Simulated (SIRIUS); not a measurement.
# PtRh (R-3m) in SIRIUS: reference runs

Reference runs on PtRh: the cell as given.

Everything below comes from runs of SIRIUS 7.12.0. Logs are shortened: lines on timing, memory, paths and dates and some standing lists are left out, and cuts for length are marked. The log counts tension as positive stress, the text compression.

## Step 1: The crystal as given

The structure is trigonal, space group R-3m (No. 166). The conventional cell has a = 2.741 Å, b = 2.741 Å, c = 13.429 Å, α = 90.00°, β = 90.00°, γ = 120.00°. Pt (site symmetry -3m) is surrounded by 6 Pt at 2.74 Å and 6 Rh at 2.74 Å. Rh (site symmetry -3m) is surrounded by 6 Rh at 2.74 Å and 6 Pt at 2.74 Å.

The cell comes from a database or a generator and needn't be the stable form of this composition.

## Step 2: Single point, PBEsol

Input file sirius.json:

```json
{
  "control": {
    "processing_unit": "cpu",
    "std_evp_solver_name": "lapack",
    "gen_evp_solver_name": "lapack",
    "verbosity": 2,
    "print_forces": true,
    "ortho_rf": true,
    "use_second_variation": true,
    "rmt_max": 3.0,
    "num_bands_to_print": 24,
    "save_wf": true
  },
  "parameters": {
    "electronic_structure_method": "full_potential_lapwlo",
    "xc_functionals": ["XC_GGA_X_PBE_SOL", "XC_GGA_C_PBE_SOL"],
    "core_relativity": "dirac",
    "valence_relativity": "iora",
    "num_fv_states": 36,
    "smearing": "fermi_dirac",
    "smearing_width": 0.0018374661,
    "pw_cutoff": 20,
    "gk_cutoff": 3.69,
    "lmax_apw": 11,
    "lmax_rho": 8,
    "lmax_pot": 8,
    "num_mag_dims": 0,
    "auto_rmt": 0,
    "ngridk": [11, 11, 11],
    "shiftk": [0, 0, 0],
    "num_dft_iter": 80,
    "energy_tol": 1e-07,
    "density_tol": 1e-05,
    "use_symmetry": true
  },
  "settings": {"tol_ne": 1e-10},
  "iterative_solver": {"type": "exact"},
  "mixer": {"type": "anderson", "beta": 0.5, "max_history": 8},
  "unit_cell": {
    "lattice_vectors": [
      [2.5894173611, 1.4950008105, 8.4588677065],
      [-2.5894173611, 1.4950008105, 8.4588677065],
      [0.0, -2.9900016208, 8.4588677065]
    ],
    "atom_types": ["Pt", "Rh"],
    "atom_files": {"Pt": "Pt.json", "Rh": "Rh.json"},
    "atoms": {"Pt": [[0.0, 0.0, 0.0]], "Rh": [[0.5, 0.5, 0.5]]}
  }
}
```

Input file Pt.json:

```json
{
  "name": "platinum",
  "symbol": "Pt",
  "number": 78,
  "mass": 195.084,
  "rmin": 1e-06,
  "rmt": 2.49,
  "nrmt": 800,
  "rinf": 13.69,
  "core": "1s2s2p3s3p3d4s4p4d",
  "valence": [
    {"basis": [{"enu": 0.21, "dme": 0, "n": 0, "auto": 0}, {"enu": 0.21, "dme": 1, "n": 0, "auto": 0}]},
    {"l": 0, "n": 1, "basis": [{"enu": 0.31, "dme": 0, "n": 0, "auto": 0}]},
    {"l": 1, "n": 2, "basis": [{"enu": 0.31, "dme": 0, "n": 0, "auto": 0}]},
    {"l": 2, "n": 3, "basis": [{"enu": 0.31, "dme": 0, "n": 0, "auto": 0}]},
    {"l": 3, "n": 4, "basis": [{"enu": 0.31, "dme": 0, "n": 0, "auto": 0}]},
    {"l": 4, "n": 5, "basis": [{"enu": 0.31, "dme": 0, "n": 0, "auto": 0}]}
  ],
  "lo": [
    {"l": 0, "basis": [{"enu": 0.31, "dme": 0, "n": 0, "auto": 0}, {"enu": 0.31, "dme": 1, "n": 0, "auto": 0}]},
    {
      "l": 0,
      "basis": [{"enu": -3.2087, "dme": 0, "n": 5, "auto": 1}, {"enu": -3.2087, "dme": 1, "n": 5, "auto": 1}]
    },
    {
      "l": 0,
      "basis": [{"enu": -3.2087, "dme": 1, "n": 5, "auto": 1}, {"enu": 0.31, "dme": 0, "n": 0, "auto": 0}]
    },
    {"l": 0, "basis": [{"enu": 0.31, "dme": 0, "n": 0, "auto": 0}, {"enu": 2.8906, "dme": 0, "n": 0, "auto": 0}]},
    {"l": 1, "basis": [{"enu": 0.31, "dme": 0, "n": 0, "auto": 0}, {"enu": 0.31, "dme": 1, "n": 0, "auto": 0}]},
    {
      "l": 1,
      "basis": [{"enu": -1.5342, "dme": 0, "n": 5, "auto": 1}, {"enu": -1.5342, "dme": 1, "n": 5, "auto": 1}]
    },
    {
      "l": 1,
      "basis": [{"enu": -1.5342, "dme": 1, "n": 5, "auto": 1}, {"enu": 0.31, "dme": 0, "n": 0, "auto": 0}]
    },
    {"l": 1, "basis": [{"enu": 0.31, "dme": 0, "n": 0, "auto": 0}, {"enu": 3.2777, "dme": 0, "n": 0, "auto": 0}]},
    {"l": 2, "basis": [{"enu": 0.31, "dme": 0, "n": 0, "auto": 0}, {"enu": 0.31, "dme": 1, "n": 0, "auto": 0}]},
    {"l": 2, "basis": [{"enu": 0.31, "dme": 1, "n": 0, "auto": 0}, {"enu": 0.31, "dme": 2, "n": 0, "auto": 0}]},
    {"l": 2, "basis": [{"enu": 0.31, "dme": 0, "n": 0, "auto": 0}, {"enu": 2.8261, "dme": 0, "n": 0, "auto": 0}]},
    {"l": 3, "basis": [{"enu": 0.31, "dme": 0, "n": 0, "auto": 0}, {"enu": 0.31, "dme": 1, "n": 0, "auto": 0}]},
    {
      "l": 3,
      "basis": [{"enu": -2.0756, "dme": 0, "n": 4, "auto": 1}, {"enu": -2.0756, "dme": 1, "n": 4, "auto": 1}]
    },
    {
      "l": 3,
      "basis": [{"enu": -2.0756, "dme": 1, "n": 4, "auto": 1}, {"enu": 0.31, "dme": 0, "n": 0, "auto": 0}]
    },
    {"l": 3, "basis": [{"enu": 0.31, "dme": 0, "n": 0, "auto": 0}, {"enu": 4.0519, "dme": 0, "n": 0, "auto": 0}]},
    {"l": 4, "basis": [{"enu": 0.31, "dme": 0, "n": 0, "auto": 0}, {"enu": 0.31, "dme": 1, "n": 0, "auto": 0}]},
    {"l": 4, "basis": [{"enu": 0.31, "dme": 0, "n": 0, "auto": 0}, {"enu": 3.4067, "dme": 0, "n": 0, "auto": 0}]}
  ],
  "free_atom": [... radial grid and density of the free atom, the start of the SCF ...]
}
```

Input file Rh.json:

```json
{
  "name": "rhodium",
  "symbol": "Rh",
  "number": 45,
  "mass": 102.9055,
  "rmin": 1e-06,
  "rmt": 2.4,
  "nrmt": 800,
  "rinf": 15.89,
  "core": "1s2s2p3s3p3d",
  "valence": [
    {"basis": [{"enu": 0.21, "dme": 0, "n": 0, "auto": 0}, {"enu": 0.21, "dme": 1, "n": 0, "auto": 0}]},
    {"l": 0, "n": 1, "basis": [{"enu": 0.31, "dme": 0, "n": 0, "auto": 0}]},
    {"l": 1, "n": 2, "basis": [{"enu": 0.31, "dme": 0, "n": 0, "auto": 0}]},
    {"l": 2, "n": 3, "basis": [{"enu": 0.31, "dme": 0, "n": 0, "auto": 0}]},
    {"l": 3, "n": 4, "basis": [{"enu": 0.31, "dme": 0, "n": 0, "auto": 0}]}
  ],
  "lo": [
    {"l": 0, "basis": [{"enu": 0.31, "dme": 0, "n": 0, "auto": 0}, {"enu": 0.31, "dme": 1, "n": 0, "auto": 0}]},
    {
      "l": 0,
      "basis": [{"enu": -2.5464, "dme": 0, "n": 4, "auto": 1}, {"enu": -2.5464, "dme": 1, "n": 4, "auto": 1}]
    },
    {
      "l": 0,
      "basis": [{"enu": -2.5464, "dme": 1, "n": 4, "auto": 1}, {"enu": 0.31, "dme": 0, "n": 0, "auto": 0}]
    },
    {"l": 0, "basis": [{"enu": 0.31, "dme": 0, "n": 0, "auto": 0}, {"enu": 3.0878, "dme": 0, "n": 0, "auto": 0}]},
    {"l": 1, "basis": [{"enu": 0.31, "dme": 0, "n": 0, "auto": 0}, {"enu": 0.31, "dme": 1, "n": 0, "auto": 0}]},
    {
      "l": 1,
      "basis": [{"enu": -1.3762, "dme": 0, "n": 4, "auto": 1}, {"enu": -1.3762, "dme": 1, "n": 4, "auto": 1}]
    },
    {
      "l": 1,
      "basis": [{"enu": -1.3762, "dme": 1, "n": 4, "auto": 1}, {"enu": 0.31, "dme": 0, "n": 0, "auto": 0}]
    },
    {"l": 1, "basis": [{"enu": 0.31, "dme": 0, "n": 0, "auto": 0}, {"enu": 3.5044, "dme": 0, "n": 0, "auto": 0}]},
    {"l": 2, "basis": [{"enu": 0.31, "dme": 0, "n": 0, "auto": 0}, {"enu": 0.31, "dme": 1, "n": 0, "auto": 0}]},
    {"l": 2, "basis": [{"enu": 0.31, "dme": 1, "n": 0, "auto": 0}, {"enu": 0.31, "dme": 2, "n": 0, "auto": 0}]},
    {"l": 2, "basis": [{"enu": 0.31, "dme": 0, "n": 0, "auto": 0}, {"enu": 3.0183, "dme": 0, "n": 0, "auto": 0}]},
    {"l": 3, "basis": [{"enu": 0.31, "dme": 0, "n": 0, "auto": 0}, {"enu": 0.31, "dme": 1, "n": 0, "auto": 0}]},
    {"l": 3, "basis": [{"enu": 0.31, "dme": 0, "n": 0, "auto": 0}, {"enu": 3.3308, "dme": 0, "n": 0, "auto": 0}]}
  ],
  "free_atom": [... radial grid and density of the free atom, the start of the SCF ...]
}
```

Input file sirius_start.json:

```json
{
  "control": {
    "processing_unit": "cpu",
    "std_evp_solver_name": "lapack",
    "gen_evp_solver_name": "lapack",
    "verbosity": 1,
    "print_forces": false,
    "ortho_rf": true,
    "use_second_variation": true,
    "rmt_max": 3.0,
    "num_bands_to_print": 24,
    "save_wf": false
  },
  "parameters": {
    "electronic_structure_method": "full_potential_lapwlo",
    "xc_functionals": ["XC_LDA_X", "XC_LDA_C_PW"],
    "core_relativity": "dirac",
    "valence_relativity": "iora",
    "num_fv_states": 36,
    "smearing": "fermi_dirac",
    "smearing_width": 0.0055123983,
    "pw_cutoff": 20,
    "gk_cutoff": 2.96,
    "lmax_apw": 11,
    "lmax_rho": 8,
    "lmax_pot": 8,
    "num_mag_dims": 0,
    "auto_rmt": 0,
    "ngridk": [4, 4, 4],
    "shiftk": [0, 0, 0],
    "num_dft_iter": 30,
    "energy_tol": 0.01,
    "density_tol": 0.05,
    "use_symmetry": true
  },
  "settings": {"tol_ne": 1e-10},
  "iterative_solver": {"type": "exact"},
  "mixer": {"type": "anderson", "beta": 0.5, "max_history": 8},
  "unit_cell": {
    "lattice_vectors": [
      [2.5894173611, 1.4950008105, 8.4588677065],
      [-2.5894173611, 1.4950008105, 8.4588677065],
      [0.0, -2.9900016208, 8.4588677065]
    ],
    "atom_types": ["Pt", "Rh"],
    "atom_files": {"Pt": "Pt.json", "Rh": "Rh.json"},
    "atoms": {"Pt": [[0.0, 0.0, 0.0]], "Rh": [[0.5, 0.5, 0.5]]}
  }
}
```

Potentials or basis: all-electron FP-LAPW, apw+lo standard.

The run is started by

```bash
OMP_NUM_THREADS=1 sirius.scf --input=sirius_start.json --output=start.json
OMP_NUM_THREADS=1 sirius.scf --input=sirius.json --output=output.json --task=1
```

What it wrote:

```text
[info] SIRIUS version : 7.12.0
[info] number of MPI ranks           : 1
[info] MPI grid                      : 1 1
[info] maximum number of OMP threads : 1
[fft] FFT context for density and potential
[fft] =====================================
[fft]   plane wave cutoff                     : 20
[fft]   grid size                             : 60 60 60   total : 216000
[fft]   grid limits                           : -29 30   -29 30   -29 30
[fft]   number of G-vectors within the cutoff : 26597
[fft]   number of G-shells                    : 2531
[fft] FFT context for coarse grid
[fft] =====================================
[fft]   plane wave cutoff                     : 7.38
[fft]   grid size                             : 24 24 24   total : 13824
[fft]   grid limits                           : -11 12   -11 12   -11 12
[fft]   number of G-vectors within the cutoff : 1297
[fft]   number of G-shells                    : 155
[unit cell] lattice vectors
[unit cell]   a1 :       2.5894173611      1.4950008105      8.4588677065
[unit cell]   a2 :      -2.5894173611      1.4950008105      8.4588677065
[unit cell]   a3 :       0.0000000000     -2.9900016208      8.4588677065
[unit cell] reciprocal lattice vectors
[unit cell]   b1 :       1.2132430642      0.7004662097      0.2475975716
[unit cell]   b2 :      -1.2132430642      0.7004662097      0.2475975716
[unit cell]   b3 :       0.0000000000     -1.4009324194      0.2475975716
[unit cell] unit cell volume :       196.47485039 [a.u.^3]
[unit cell] 1/sqrt(omega)    :         0.07134220
[unit cell] MT volume        :       122.57342198 (62.39%)
[unit cell] IT volume        :        73.90142841 (37.61%)
[unit cell] number of atom types : 2
[unit cell] type id : 0 symbol : Pt mt_radius :   2.490000 num_atoms : 1
[unit cell] type id : 1 symbol : Rh mt_radius :   2.400000 num_atoms : 1
[unit cell] total number of atoms : 2
[unit cell] number of symmetry classes : 2
[unit cell] atom id  type id  class id             position                      vector_field
[unit cell] ------------------------------------------------------------------------------------------
[unit cell]      0        0        0      0.00000   0.00000   0.00000      0.00000   0.00000   0.00000
[... 524 lines left out ...]
[generate_core_charge_density]   n,l,k : 2 0 1  energy :        -504.57061872
[generate_core_charge_density]   n,l,k : 2 1 1  energy :        -483.56238230
[generate_core_charge_density]   n,l,k : 2 1 2  energy :        -420.04553714
[generate_core_charge_density]   n,l,k : 3 0 1  energy :        -118.13063105
[generate_core_charge_density]   n,l,k : 3 1 1  energy :        -108.70994178
[generate_core_charge_density]   n,l,k : 3 1 2  energy :         -94.74754409
[generate_core_charge_density]   n,l,k : 3 2 2  energy :         -79.07356314
[generate_core_charge_density]   n,l,k : 3 2 3  energy :         -76.06352804
[generate_core_charge_density]   n,l,k : 4 0 1  energy :         -24.98282883
[generate_core_charge_density]   n,l,k : 4 1 1  energy :         -20.98881293
[... 42 lines left out ...]
[find] valence_eval_sum               :     -51.15985663
[find] core_eval_sum                  :  -14125.40360523
[find] kinetic energy                 :   26084.25596785
[find] enuc                           :  -29011.30765550
[find] <rho|V^{XC}>                   :    -643.28588553
[find] <rho|E^{XC}>                   :    -488.66792778
[find] <mag|B^{XC}>                   :       0.00000000
[find] <rho|V^{H}>                    :  -39617.53354418
[find] smearing (-TS)                 :      -0.00124534
[find] SCF correction                 :       0.00001997
[find] Total energy                   :  -23224.48636755 (Ha),  -46448.97273510 (Ry)
[find] Free energy (E-TS)             :  -23224.48761289 (Ha),  -46448.97522578 (Ry)
[find] band gap (eV)                  :       0.00000000
[find] Efermi                         :       0.42619567
[find] iteration : 10, RMS (target) : 3.6383e-06 (1.0000e-05) , energy difference (target) : 2.5811e-08 (1.0000e-07)
[find] converged after 11 SCF iterations!
[find] Charges and magnetic moments
[find] --------------------------------------------------------------------------------
[find] atom      charge    core leakage
[find] --------------------------------------------------------------------------------
[find]    0   76.520470    7.892047e-08
[find]    1   43.479765    7.354129e-08
[find] total core leakage    : 1.52461769e-07
[find] interstitial charge   : 2.999760
[find] total charge          : 122.999995
[find] Energy
[find] --------------------------------------------------------------------------------
[find] valence_eval_sum               :     -51.15985663
[find] core_eval_sum                  :  -14125.40360523
[find] kinetic energy                 :   26084.25596785
[find] enuc                           :  -29011.30765550
[find] <rho|V^{XC}>                   :    -643.28588553
[find] <rho|E^{XC}>                   :    -488.66792778
[find] <mag|B^{XC}>                   :       0.00000000
[find] <rho|V^{H}>                    :  -39617.53354418
[find] smearing (-TS)                 :      -0.00124534
[find] SCF correction                 :       0.00001997
[find] Total energy                   :  -23224.48636755 (Ha),  -46448.97273510 (Ry)
[find] Free energy (E-TS)             :  -23224.48761289 (Ha),  -46448.97522578 (Ry)
[find] band gap (eV)                  :       0.00000000
[find] Efermi                         :       0.42619567
[ground_state]
[ground_state] ==== total Forces in Ha/bohr =====
[ground_state] atom:    0, force:       0.0000000      0.0000000      0.0000000
[ground_state] atom:    1, force:       0.0000000      0.0000000      0.0000000
[ground_state] ==== contribution from density =====
[ground_state] atom:    0, force:       0.0000000      0.0000000      0.0000000
[ground_state] atom:    1, force:       0.0000000      0.0000000      0.0000000
[ground_state] ==== contribution from Hartree potential =====
[ground_state] atom:    0, force:       0.0000000      0.0000000      0.0000000
[ground_state] atom:    1, force:       0.0000000      0.0000000      0.0000000
[ground_state] ==== contribution from IBS =====
[ground_state] atom:    0, force:       0.0000000      0.0000000      0.0000000
[ground_state] atom:    1, force:       0.0000000      0.0000000      0.0000000
```

Wall time 3.2 min (1 thread of Arm Neoverse V2, shared host); peak memory 0.82 GiB.

Results:

```
Free energy                                       : -631970.5028 eV
Band gap on the k mesh                            : none (metal or under the smearing width)
All electrons inside the program's atomic spheres : Pt 76.52; Rh 43.48 (radii Pt 2.49, Rh 2.4 bohr)
```
